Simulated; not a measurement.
FeNi (R-3m) under compression and expansion

```
CELL_PARAMETERS angstrom
1.25793 0.72627 4.13165
-1.25793 0.72627 4.13165
0.00000 -1.45254 4.13165
ATOMIC_POSITIONS crystal
Fe 0.00000 0.00000 0.00000
Ni 0.50000 0.50000 0.50000
```

The reference geometry is a structure from the Materials Project; nothing is relaxed.

Functional, mesh and filling: r²SCAN, 15×15×15 k mesh, Fermi–Dirac smearing of 0.05 eV. PAW means the program on its default frozen-core files; LAPW is all-electron LAPW. Site moments are integrated in spheres about the atoms, whose radii differ between the methods. Start moments of the first PAW run (μB): Fe1 3, Ni2 1.5.

The cell shown is scaled evenly to other volumes, and every spin-polarised run starts from the same moments.

Question: Over V/V₀ from 0.66 to 1.1, do the moments collapse, and if so where?

Answer: The moments survive down to the smallest volume, V/V₀ = 0.66 at 181 GPa, where the largest is 1.24 μB. Between V/V₀ = 0.74 and 0.66 the largest moment drops from 2.24 to 1.24 μB.
```tsv
V/V₀	Å³/atom	M PAW (μB/cell)	M LAPW (μB/cell)	largest site moment, PAW (μB)	P PAW (GPa)	P LAPW (GPa)	F − F(unpolarised), PAW (meV/atom)
0.66	7.47	1.65	–	1.24	180.7	–	-40
0.74	8.38	2.92	2.93	2.24	106.7	106.6	-162
0.8	9.06	3.19	3.19	2.52	66.8	66.7	-269
0.86	9.74	3.30	–	2.66	37.2	–	-377
0.92	10.42	3.39	3.40	2.77	16.3	16.3	-477
0.96	10.87	3.45	–	2.84	5.9	–	-540
1	11.32	3.53	3.54	2.91	-2.0	-1.9	–
1.04	11.78	3.62	3.62	2.98	-8.1	-8.0	-659
1.1	12.46	3.70	–	3.07	-15.4	–	–
```

Question: Fit a third-order Birch–Murnaghan equation to the PAW pressures of the magnetic runs between 0.85 and 1.11 V₀. What are the zero-pressure volume and bulk modulus, and what do the unpolarised runs give?

Answer: V = 11.20 Å³/atom (0.989 V₀), B = 188 GPa, B′ = 5.0, with a worst miss of 0.20 GPa. The unpolarised pressures, 12.7, -6.5, -15.8, -28.4 GPa at V/V₀ = 0.86, 0.92, 0.96, 1.04, give 10.16 Å³/atom and 273 GPa, so the moments change the volume by +10.3 %. Cell shape and inner coordinates are held, so these aren't the relaxed crystal's values unless symmetry fixes them.

The PAW files were made with PBE; the program remakes their cores once for the run's functional and then keeps them frozen.  The runs typed with the search for lower states off end where their start leads. r²SCAN is known to give itinerant transition metals moments and polarisation energies that are too large. The magnetic state is the one that this cell and start allow. It needn't be the compound's measured order, which may need a larger cell or be absent. Left out because it didn't converge or finish: LAPW, volume scaled by 1.1.

Cost: 21 timed runs behind this (inputs of 2 atoms) needed 15 s to 4.4 min of wall time each (median 92 s), on one thread of Arm Neoverse V2. Launch command: `dft run input.yaml --threads 1 --pin off --max-ram 3072MiB --backend cpu --events-out ev --progress --plain --runs-dir out`. The hosts were shared, and the program was a development build.
